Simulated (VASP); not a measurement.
# ZnSe (P6_3mc) in VASP: reference runs

Aim: a first look at ZnSe with PBE, on the cell as given and on a disturbed one.

Program: VASP 6.6.1. These are calculated values, not measurements. Logs are shortened: lines on timing, memory, paths and dates and some standing lists are left out, and cuts for length are marked.

## 1. Starting point

The structure is hexagonal, space group P6_3mc (No. 186). Conventional cell: a = 3.980 Å, b = 3.980 Å, c = 6.530 Å, α = 90.00°, β = 90.00°, γ = 120.00°. Se (site symmetry 3m) has 4 Zn at 2.42 to 2.51 Å as nearest neighbours. Zn (site symmetry 3m) has 4 Se at 2.42 to 2.51 Å as nearest neighbours.

Measurements of this composition are mostly on another form, of space group No. 216.

## 2. Single point, PBE

INCAR reads:

```
PREC = Accurate
ENCUT = 520
EDIFF = 1E-7
ISMEAR = -1
SIGMA = 0.05
LREAL = False
LASPH = True
NELM = 60
ALGO = Normal
ISIF = 2
LWAVE = False
LCHARG = False
GGA = PE
NBANDS = 26
```

KPOINTS reads:

```
regular mesh
0
Gamma
  8 8 4
```

POSCAR reads:

```
ZnSe
1.0
    3.9800000000      0.0000000000      0.0000000000
   -1.9900000000      3.4467811071      0.0000000000
    0.0000000000      0.0000000000      6.5300000000
Se Zn
2 2
Direct
    0.6666666667      0.3333333333      0.8850000000
    0.3333333333      0.6666666667      0.3850000000
    0.6666666667      0.3333333333      0.5000000000
    0.3333333333      0.6666666667      0.0000000000
```

Potentials or basis: VASP PAW PBE potentials, release 64 (Se, Zn).

The run is started by

```console
$ cat potpaw_PBE.64/Se/POTCAR potpaw_PBE.64/Zn/POTCAR > POTCAR
$ mpirun -np 1 vasp_std > vasp.out
```

OUTCAR:

```text
PREC = Accurate
   ENCUT = 520
   EDIFF = 1E-7
   ISMEAR = -1
   LREAL = False
   LASPH = True
   NELM = 60
   ISIF = 2
   GGA = PE

 ion  position               nearest neighbor table
   1  0.667  0.333  0.885-   4 2.42   4 2.42   4 2.42   3 2.51
   2  0.333  0.667  0.385-   3 2.42   3 2.42   3 2.42   4 2.51
   3  0.667  0.333  0.500-   2 2.42   2 2.42   2 2.42   1 2.51
   4  0.333  0.667  0.000-   1 2.42   1 2.42   1 2.42   2 2.51

  LATTYP: Found a hexagonal cell.
 ALAT       =     3.9800000000
 C/A-ratio  =     1.6407035176

  Lattice vectors:

 A1 = (   3.9800000000,   0.0000000000,   0.0000000000)
 A2 = (  -1.9900000000,   3.4467811071,   0.0000000000)
 A3 = (   0.0000000000,   0.0000000000,   6.5300000000)

Analysis of symmetry for initial positions (statically):
=====================================================================
 Subroutine PRICEL returns:
 Original cell was already a primitive cell.

 Routine SETGRP: Setting up the symmetry group for a
 hexagonal supercell.

 Subroutine GETGRP returns: Found 12 space group operations
 (whereof  6 operations were pure point group operations)
 out of a pool of 24 trial point group operations.

The static configuration has the point symmetry C_3v.
 The point group associated with its full space group is C_6v.

Analysis of symmetry for dynamics (positions and initial velocities):
=====================================================================
 Subroutine PRICEL returns:
 Original cell was already a primitive cell.

 Routine SETGRP: Setting up the symmetry group for a
 hexagonal supercell.

 Subroutine GETGRP returns: Found 12 space group operations
 (whereof  6 operations were pure point group operations)
 out of a pool of 24 trial point group operations.

The dynamic configuration has the point symmetry C_3v.
 The point group associated with its full space group is C_6v.

 Subroutine INISYM returns: Found 12 space group operations
 (whereof  6 operations are pure point group operations),
 and found     1 'primitive' translations

----------------------------------------------------------------------------------------

                                     Primitive cell

  volume of cell :      89.5798

  direct lattice vectors                    reciprocal lattice vectors
     3.980000000  0.000000000  0.000000000     0.251256281  0.145062882  0.000000000
    -1.990000000  3.446781107  0.000000000     0.000000000  0.290125763  0.000000000
     0.000000000  0.000000000  6.530000000     0.000000000  0.000000000  0.153139357

  length of vectors
     3.980000000  3.980000000  6.530000000     0.290125763  0.290125763  0.153139357

  position of ions in fractional coordinates (direct lattice)
     0.666666667  0.333333333  0.885000000
     0.333333333  0.666666667  0.385000000
     0.666666667  0.333333333  0.500000000
     0.333333333  0.666666667  0.000000000

  ion indices of the primitive-cell ions
   primitive index   ion index
                 1           1
                 2           2
                 3           3
                 4           4

----------------------------------------------------------------------------------------

 KPOINTS: regular mesh

Automatic generation of k-mesh.
 Grid dimensions read from file:
 generate k-points for:    8    8    4

 Generating k-lattice:

  Cartesian coordinates                     Fractional coordinates (reciprocal lattice)
     0.031407035  0.018132860  0.000000000     0.125000000  0.000000000  0.000000000
     0.000000000  0.036265720  0.000000000     0.000000000  0.125000000  0.000000000
     0.000000000  0.000000000  0.038284839     0.000000000  0.000000000  0.250000000

  Length of vectors
     0.036265720  0.036265720  0.038284839

  Shift w.r.t. Gamma in fractional coordinates (k-lattice)
     0.000000000  0.000000000  0.000000000

 Subroutine IBZKPT returns following result:
 ===========================================

 Found     30 irreducible k-points:

 Following reciprocal coordinates:
            Coordinates               Weight
  0.000000  0.000000  0.000000      1.000000
  0.125000 -0.000000  0.000000      6.000000
  0.250000 -0.000000  0.000000      6.000000
  0.375000 -0.000000  0.000000      6.000000
  0.500000 -0.000000  0.000000      3.000000
  0.125000  0.125000  0.000000      6.000000
[... 22 lines left out ...]
  0.250000  0.250000  0.500000      6.000000
  0.375000  0.250000  0.500000      6.000000
   k-points           NKPTS =     30   k-points in BZ     NKDIM =     30   number of bands    NBANDS=     26
   number of dos      NEDOS =    301   number of ions     NIONS =      4
   total plane-waves  NPLWV =  45000
   dimension x,y,z NGX =    30 NGY =   30 NGZ =   50
   dimension x,y,z NGXF=    60 NGYF=   60 NGZF=  100
   ions per type =               2   2
   NGX,Y,Z   is equivalent  to a cutoff of  12.53, 12.53, 12.73 a.u.
   NGXF,Y,Z  is equivalent  to a cutoff of  25.06, 25.06, 25.46 a.u.
 SYSTEM =  unknown system
   PREC   = accura    normal or accurate (medium, high low for compatibility)
   ISTART =      0    job   : 0-new  1-cont  2-samecut
   ICHARG =      2    charge: 1-file 2-atom 10-const
   ISPIN  =      1    spin polarized calculation?
   LNONCOLLINEAR =      F non collinear calculations
   LSORBIT =      F    spin-orbit coupling
   LASPH  =      T    aspherical Exc in radial PAW
   ENCUT  =  520.0 eV  38.22 Ry    6.18 a.u.   7.40  7.40 12.14*2*pi/ulx,y,z
   NELM   =     60;   NELMIN=  2; NELMDL= -5     # of ELM steps
   EDIFF  = 0.1E-06   stopping-criterion for ELM
   LREAL  =      F    real-space projection
   EDIFFG = 0.1E-05   stopping-criterion for IOM
   NSW    =      0    number of steps for IOM
   IBRION =     -1    ionic relax: 0-MD 1-quasi-New 2-CG
   NFREE  =      0    steps in history (QN), initial steepest desc. (CG)
   ISIF   =      2    stress and relaxation
   ISYM   =      2    0-nonsym 1-usesym 2-fastsym
   POTIM  = 0.5000    time-step for ionic-motion
   TEBEG  =    0.0;   TEEND  =   0.0 temperature during run
   PSTRESS=    0.0 pullay stress
   NELECT =      36.0000    total number of electrons
   NUPDOWN=      -1.0000    fix difference up-down
   EMIN   =  10.00;   EMAX   =-10.00  energy-range for DOS
   EFERMI =   0.00;   METHOD = LEGACY
   ISMEAR =    -1;   SIGMA  =   0.05  broadening in eV -4-tet -1-fermi 0-gaus
   EFERMI_NEDOS =   21; number of points for ismear=-14 and -15
   IALGO  =     38    algorithm
   IMIX   =      4    mixing-type and parameters
     AMIX     =   0.40;   BMIX     =  1.00
     AMIX_MAG =   1.60;   BMIX_MAG =  1.00
  volume/ion in A,a.u.               =      22.39       151.13
  Fermi-wavevector in a.u.,A,eV,Ry     =   1.208108  2.282993 19.858035  1.459524
  Thomas-Fermi vector in A             =   2.343725
   LORBIT       =      0    0 simple, 1 ext, 2 COOP (PROOUT), +10 PAW based schemes
   GGA     = PE    functional components
[... 5 lines left out ...]
 non-spin polarized calculation
  energy-cutoff  :      520.00
  volume of cell :       89.58
 maximum number of plane-waves:      2436
 NGX is ok and might be reduce to    30
   NGX = 15   NGY = 15   NGZ = 25

 number of electron      35.9999988 magnetization

 Free energy of the ion-electron system (eV)
  ---------------------------------------------------
  ext. energy  EPLUGINS =         0.00000000
  ---------------------------------------------------
  free energy    TOTEN  =       -11.96731054 eV

  energy without entropy =      -11.96731052  energy(sigma->0) =      -11.96731053

 E-fermi :   2.5106     XC(G=0):  -9.3871

 val. band max:        1.7688225663   @ k =   0.0000   0.0000   0.0000
 cond. band min:       3.2011831334   @ k =   0.0000   0.0000   0.0000
 fundamental gap:      1.4323605671
 Fermi energy:         2.5106386876

 k-point     1 :       0.0000    0.0000    0.0000
  band No.  band energies     occupation
      1     -11.6224      2.00000
      2     -10.8272      2.00000
      3      -4.8684      2.00000
      4      -4.8684      2.00000
      5      -4.8171      2.00000
      6      -4.8171      2.00000
[... 18 lines left out ...]
     25       8.8356      0.00000
     26      10.9895      0.00000

 k-point     2 :       0.1250   -0.0000    0.0000
  band No.  band energies     occupation
      1     -11.5284      2.00000
      2     -10.7724      2.00000
      3      -4.8704      2.00000
      4      -4.8487      2.00000
      5      -4.8086      2.00000
      6      -4.7921      2.00000
[... 18 lines left out ...]
     25       9.3456      0.00000
     26      10.0412      0.00000

 k-point     3 :       0.2500   -0.0000    0.0000
  band No.  band energies     occupation
      1     -11.2771      2.00000
      2     -10.6441      2.00000
      3      -4.8584      2.00000
      4      -4.8048      2.00000
      5      -4.7834      2.00000
      6      -4.7291      2.00000
[... 18 lines left out ...]
     25       9.6393      0.00000
     26      10.2725      0.00000

 k-point     4 :       0.3750   -0.0000    0.0000
  band No.  band energies     occupation
      1     -10.9694      2.00000
      2     -10.5393      2.00000
      3      -4.8274      2.00000
      4      -4.7689      2.00000
      5      -4.7156      2.00000
      6      -4.6635      2.00000
[... 18 lines left out ...]
     25      10.2436      0.00000
     26      11.3330      0.00000

 k-point     5 :       0.5000   -0.0000    0.0000
  band No.  band energies     occupation
      1     -10.8029      2.00000
      2     -10.5236      2.00000
      3      -4.8180      2.00000
      4      -4.7572      2.00000
      5      -4.6373      2.00000
      6      -4.6364      2.00000
[... 18 lines left out ...]
     25      10.6130      0.00000
     26      12.2342      0.00000

 k-point     6 :       0.1250    0.1250    0.0000
  band No.  band energies     occupation
      1     -11.3552      2.00000
      2     -10.6807      2.00000
      3      -4.8578      2.00000
      4      -4.8228      2.00000
      5      -4.7786      2.00000
      6      -4.7709      2.00000
[... 601 lines left out ...]
 k-point    27 :       0.2500    0.1250    0.5000
  band No.  band energies     occupation
      1     -10.8234      2.00000
      2     -10.8234      2.00000
      3      -4.7977      2.00000
      4      -4.7977      2.00000
      5      -4.7357      2.00000
      6      -4.7357      2.00000
[... 18 lines left out ...]
     25       9.8709      0.00000
     26       9.8709      0.00000

 k-point    28 :       0.3750    0.1250    0.5000
  band No.  band energies     occupation
      1     -10.6593      2.00000
      2     -10.6593      2.00000
      3      -4.7780      2.00000
      4      -4.7780      2.00000
      5      -4.6984      2.00000
      6      -4.6984      2.00000
[... 18 lines left out ...]
     25      10.8461      0.00000
     26      10.8461      0.00000

 k-point    29 :       0.2500    0.2500    0.5000
  band No.  band energies     occupation
      1     -10.6617      2.00000
      2     -10.6617      2.00000
      3      -4.7487      2.00000
      4      -4.7487      2.00000
      5      -4.6845      2.00000
      6      -4.6845      2.00000
[... 18 lines left out ...]
     25       9.6760      0.00000
     26       9.6760      0.00000

 k-point    30 :       0.3750    0.2500    0.5000
  band No.  band energies     occupation
      1     -10.5918      2.00000
      2     -10.5918      2.00000
      3      -4.7271      2.00000
      4      -4.7271      2.00000
      5      -4.6932      2.00000
      6      -4.6932      2.00000
[... 18 lines left out ...]
     25      10.7467      0.00000
     26      10.7467      0.00000

------------------------ aborting loop because EDIFF is reached ----------------------------------------

  FORCE on cell =-STRESS in cart. coord.  units (eV):
  Direction    XX          YY          ZZ          XY          YZ          ZX
  --------------------------------------------------------------------------------------
  -------------------------------------------------------------------------------------
  Total        2.4865770      2.4865770      1.2001211      0.0000000      0.0000000      0.0000000
  in kB       44.4736250     44.4736250     21.4647434      0.0000000      0.0000000      0.0000000
  external PRESSURE =      36.8039978 kB  Pullay stress =       0.0000000 kB

 VOLUME and BASIS-vectors are now :
 -----------------------------------------------------------------------------
  energy-cutoff  :      520.00
  volume of cell :       89.58
      direct lattice vectors                 reciprocal lattice vectors
     3.980000000  0.000000000  0.000000000     0.251256281  0.145062882  0.000000000
    -1.990000000  3.446781107  0.000000000     0.000000000  0.290125763  0.000000000
     0.000000000  0.000000000  6.530000000     0.000000000  0.000000000  0.153139357

 POSITION                                       TOTAL-FORCE (eV/Angst)
 -----------------------------------------------------------------------------------
      1.99000      1.14893      5.77905         0.000000     -0.000000     -0.365192
     -0.00000      2.29785      2.51405        -0.000000     -0.000000     -0.365192
      1.99000      1.14893      3.26500        -0.000000     -0.000000      0.365192
     -0.00000      2.29785      0.00000         0.000000      0.000000      0.365192
 -----------------------------------------------------------------------------------
    total drift:                               -0.000000     -0.000001      0.000822

  FREE ENERGIE OF THE ION-ELECTRON SYSTEM (eV)
  ---------------------------------------------------
  free  energy   TOTEN  =       -11.9673105352 eV

  energy  without entropy=      -11.9673105228  energy(sigma->0) =      -11.96731053
```

Wall time 62 s (1 thread of Intel Xeon Platinum 8488C (Sapphire Rapids), shared host); peak memory 0.22 GiB.

Results:

- Free energy: -11.9673 eV
- Pressure: 3.7 GPa
- Largest force: 0.365 eV/Å
- Band gap on the k mesh: 1.43 eV, direct

Forces in eV/Å, atoms in the order of the input:
```
Se   0.000  0.000 -0.365
Se   0.000  0.000 -0.365
Zn   0.000  0.000  0.365
Zn   0.000  0.000  0.365
```

Stress tensor (GPa, compression positive):
```
4.45 0.00 0.00
0.00 4.45 0.00
0.00 0.00 2.15
```

Levels at points of the mesh, in eV from the valence-band top:
```csv
k point,band 15,band 16,band 17,band 18,band 19,band 20,band 21,band 22
"(0.00, 0.00, 0.00)",-0.90,-0.03,-0.03,0.00,1.43,2.24,5.68,5.68
"(0.50, 0.00, 0.00)",-3.20,-2.27,-1.62,-1.02,3.02,3.60,4.85,6.59
"(0.00, 0.00, 0.50)",-0.49,-0.49,-0.49,-0.49,2.77,2.77,6.17,6.17
"(0.50, 0.00, 0.50)",-1.70,-1.70,-1.60,-1.60,2.98,2.98,4.57,4.57
```

PBE gaps usually lie below the measured ones, often by a third to a half.

## 3. Single point, PBE (atoms moved at random, drawn with an rms of 0.05 Å)

INCAR reads:

```
ALGO     = Normal         # electronic algorithm
EDIFF    = 1E-7           # SCF threshold, eV
ENCUT    = 520            # plane-wave cutoff, eV
GGA      = PE             # functional
ISIF     = 2              # what is computed and relaxed
ISMEAR   = -1             # smearing method
LASPH    = True           # aspherical terms in the spheres
LCHARG   = True           # write CHGCAR
LELF     = True           # ELF
LREAL    = False          # projectors in reciprocal space
LVHAR    = True         
LWAVE    = False          # write WAVECAR
NBANDS   = 26             # bands
NELM     = 100            # most SCF steps
PREC     = Accurate       # precision mode
SIGMA    = 0.05           # smearing width, eV
```

KPOINTS reads:

```
k-points
0
Gamma
  8 8 4
```

POSCAR reads:

```
ZnSe
1.0
    3.9800000000      0.0000000000      0.0000000000
   -1.9900000000      3.4467811071      0.0000000000
    0.0000000000      0.0000000000      6.5300000000
Se Zn
2 2
Direct
    0.6732240000      0.3462980000      0.8838350000
    0.3374590000      0.6701130000      0.3804200000
    0.6599460000      0.3296390000      0.5021240000
    0.3472450000      0.6812940000     -0.0091790000
```

Potentials or basis: VASP PAW PBE potentials, release 64 (Se, Zn).

The run is started by

```console
$ cat potpaw_PBE.64/Se/POTCAR potpaw_PBE.64/Zn/POTCAR > POTCAR
$ mpirun -np 1 vasp_std > vasp.out
```

Wall time 4.7 min (1 thread of Intel Xeon Platinum 8488C (Sapphire Rapids), shared host); peak memory 0.39 GiB.

Results (log left out):

* Free energy: -11.9472 eV
* Pressure: 3.8 GPa
* Largest force: 0.647 eV/Å
* Band gap on the k mesh: 1.41 eV, direct

Forces on the atoms (eV/Å):
```
Se   0.187  0.006 -0.438
Se  -0.167 -0.125 -0.321
Zn   0.164  0.154  0.140
Zn  -0.184 -0.035  0.619
```

Stress tensor (GPa, compression positive):
```
 4.36 -0.62  0.00
-0.62  4.81  0.14
 0.00  0.14  2.10
```

Levels at points of the mesh, in eV from the valence-band top:
| k point | band 14 | band 15 | band 16 | band 17 | band 18 | band 19 | band 20 | band 21 | band 22 | band 23 |
| --- | --- | --- | --- | --- | --- | --- | --- | --- | --- | --- |
| (0.00, 0.00, 0.00) | -0.99 | -0.88 | -0.08 | -0.02 | 0.00 | 1.41 | 2.22 | 5.59 | 5.73 | 5.93 |
| (0.50, 0.00, 0.00) | -4.39 | -3.24 | -2.32 | -1.59 | -1.04 | 2.93 | 3.56 | 4.85 | 6.57 | 7.00 |
| (0.00, 0.50, 0.00) | -4.42 | -3.21 | -2.30 | -1.63 | -1.02 | 3.01 | 3.59 | 4.74 | 6.58 | 7.02 |
| (0.50, 0.50, 0.00) | -4.47 | -3.18 | -2.30 | -1.67 | -1.03 | 3.01 | 3.63 | 4.89 | 6.56 | 6.94 |
| (0.00, 0.00, 0.50) | -2.95 | -0.66 | -0.58 | -0.45 | -0.34 | 2.61 | 2.88 | 5.99 | 6.11 | 6.17 |
| (0.50, 0.00, 0.50) | -4.95 | -1.88 | -1.66 | -1.59 | -1.54 | 2.90 | 2.96 | 4.44 | 4.61 | 8.40 |
| (0.00, 0.50, 0.50) | -5.02 | -1.87 | -1.69 | -1.59 | -1.55 | 2.94 | 3.04 | 4.43 | 4.66 | 8.39 |
| (0.50, 0.50, 0.50) | -5.02 | -1.86 | -1.67 | -1.57 | -1.53 | 2.92 | 2.97 | 4.46 | 4.64 | 8.40 |
